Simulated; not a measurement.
Run this with the DFT code, driven from Python and show what comes out.

Script `run_bands.py`:
```python
# -*- coding: utf-8 -*-
from dataclasses import dataclass
from pathlib import Path
import itertools
import logging
import sys
import warnings

import dft as az
import numpy as np

logging.basicConfig(stream=sys.stdout, format='%(levelname)s:%(name)s:%(message)s')
logger = logging.getLogger('dft_job')
logger.setLevel(logging.INFO)


@dataclass(frozen=True)
class RunConfig:
    functional: str = 'pbesol'
    ecut: int = 420
    filling: str = 'fixed'
    n_empty: int = 12


cfg = RunConfig()


def main():
    warnings.simplefilter('ignore', az.DeckWarning)

    lattice = az.Lattice.of(
        [0.0, 3.66599, 3.66599],
        [3.66599, 0.0, 3.66599],
        [3.66599, 3.66599, 0.0],
    )
    sites = [
        ('Cs', [0.0, 0.0, 0.0]),
        ('B', [0.5, 0.5, 0.5]),
        ('H', [0.59662, 0.59662, 0.59662]),
        ('H', [0.21014, 0.59662, 0.59662]),
        ('H', [0.59662, 0.59662, 0.21014]),
        ('H', [0.59662, 0.21014, 0.59662]),
    ]
    csbh4 = az.Crystal(lattice=lattice)
    for symbol, position in sites:
        csbh4 = csbh4.atom(symbol, position)

    path = [
        ('K', (-0.375, 0.0, 0.375)),
        ('G', (0.0, 0.0, 0.0)),
        ('L', (0.0, 0.0, 0.5)),
        ('W', (-0.5, -0.25, 0.25)),
        ('X', (-0.5, -0.5, 0.0)),
    ]
    job = (
        csbh4.calculation()
        .functional(cfg.functional)
        .basis(cfg.ecut, xc_grid=1)
        .kpoints(3, shift=0.5)
        .occupations(cfg.filling)
        .scf(extra_bands=cfg.n_empty, lower_state_search='off')
        .band_structure([point for _, point in path], intervals=8)
        .scf(extra_bands=6)
        .density()
        .potential()
        .electron_localization_function()
        .output_files(volumetric_format='npy')
    )
    done = job.run(threads=1, backend='cpu')
    summary = done.report

    for key in ('converged', 'n_iterations', 'n_electrons', 'n_kpoints', 'n_pw', 'n_symmetry_ops', 'free_energy_ev', 'fermi_energy_ev'):
        logger.info(f'{key:18s} {summary[key]}')

    rho = done.density()
    total = sum(channel.density_e_per_ang3 for channel in rho.channels[:2])
    grid_cell = np.asarray(rho.fft_grid_basis) @ done.lattice.cell_ang
    mesh = np.stack(np.meshgrid(*[np.arange(n) / n for n in rho.dims], indexing='ij'), axis=-1)
    for site in done.lattice.sites:
        offset = mesh - site.position_ang @ np.linalg.inv(grid_cell)
        offset -= offset.round()
        distance = np.min([np.linalg.norm((offset + shift) @ grid_cell, axis=-1) for shift in itertools.product((-1, 0, 1), repeat=3)], axis=0)
        inside = [total[distance < radius].sum() * rho.cell_volume_ang3 / total.size for radius in (0.8, 1.0, 1.2)]
        print(site.symbol, 'electrons within 0.8, 1.0, 1.2 A:', np.round(inside, 2))

    folder = Path(done.write_results('fields'))
    logger.info('densities in e/A^3, potentials in eV, ELF without unit')
    for name in sorted(p.name for p in folder.glob('*.npy')):
        field = np.load(folder / name)
        logger.info(f'{name:16s} {str(field.shape):16s} min {field.min():10.4f}  mean {field.mean():10.4f}  max {field.max():10.4f}')

    bands = done.band_structure()
    fermi = bands.fermi_energy_ev
    logger.info(f'zero of the bands: {fermi:.3f} eV, the Fermi level found on the SCF mesh')
    for spin, channel in enumerate(bands.channels):
        print('channel', spin, '- computed levels within 6 eV of the Fermi level')
        for i, (label, _) in enumerate(path):
            levels = channel.eigenvalues_ev[i * 8] - fermi
            print(f'  {label:3s}', ' '.join(f'{e:7.3f}' for e in levels if abs(e) < 6))


if __name__ == '__main__':
    main()
```

```console
$ python run_bands.py
INFO:dft_job:converged          True
INFO:dft_job:n_iterations       7
INFO:dft_job:n_electrons        16.0
INFO:dft_job:n_kpoints          6
INFO:dft_job:n_pw               1917
INFO:dft_job:n_symmetry_ops     6
INFO:dft_job:free_energy_ev     -5803.351892254552
INFO:dft_job:fermi_energy_ev    -0.7755550993624512
Cs electrons within 0.8, 1.0, 1.2 A: [1.97 3.97 5.62]
B electrons within 0.8, 1.0, 1.2 A: [1.38 2.56 3.9 ]
H electrons within 0.8, 1.0, 1.2 A: [1.06 1.47 1.97]
H electrons within 0.8, 1.0, 1.2 A: [1.06 1.47 1.97]
H electrons within 0.8, 1.0, 1.2 A: [1.06 1.47 1.97]
H electrons within 0.8, 1.0, 1.2 A: [1.06 1.47 1.97]
INFO:dft_job:densities in e/A^3, potentials in eV, ELF without unit
INFO:dft_job:elf.npy          (36, 36, 36)     min     0.0000  mean     0.3299  max     0.9997
INFO:dft_job:rho.npy          (36, 36, 36)     min    -0.0668  mean     0.1624  max     1.9420
INFO:dft_job:v_es.npy         (36, 36, 36)     min   -64.1006  mean     1.9928  max     6.2915
INFO:dft_job:v_tot.npy        (36, 36, 36)     min   -82.8838  mean    -5.2382  max     4.8124
INFO:dft_job:zero of the bands: -0.776 eV, the Fermi level found on the SCF mesh
channel 0 - computed levels within 6 eV of the Fermi level
  K    -5.836  -5.536  -5.339  -4.681  -0.328  -0.057  -0.051
  G    -5.363  -5.249  -5.249  -5.249   0.040   0.041   0.041
  L    -5.263  -5.262  -4.210  -0.717  -0.207  -0.207
  W    -5.785  -5.520  -5.462  -4.630  -0.269  -0.246   0.070
  X    -5.596  -5.383  -5.383  -5.185  -0.213   0.068   0.068   5.620
```

What to keep in mind:
- The settings weren't tested for convergence.
- The Fermi level of a run with fixed occupations marks the highest occupied state on its mesh, not mid-gap.
- Energy and stress may still move on a finer k-point mesh.
- The zero of the levels is a convention of the potentials, so an absolute Fermi energy is no work function.
- The mesh has less symmetry than the crystal, which the program warned of.
- Grid values close to the nuclei reflect the PAW or pseudopotential construction, not the all-electron fields.
- The structure comes from a database of computed cells and needn't be a stable or known phase.
- Gaps and levels are Kohn-Sham values on a finite set of k-points, without spin-orbit coupling.
- The script silences the warnings on its input, which a real study should read.
- The whole script took 3.1 s on 1 thread of Intel(R) Xeon(R) Platinum 8488C (Sapphire Rapids), with other jobs on the host, peak memory 0.4 GiB.

(Lines on the test bed's own set-up are left out of the output.)
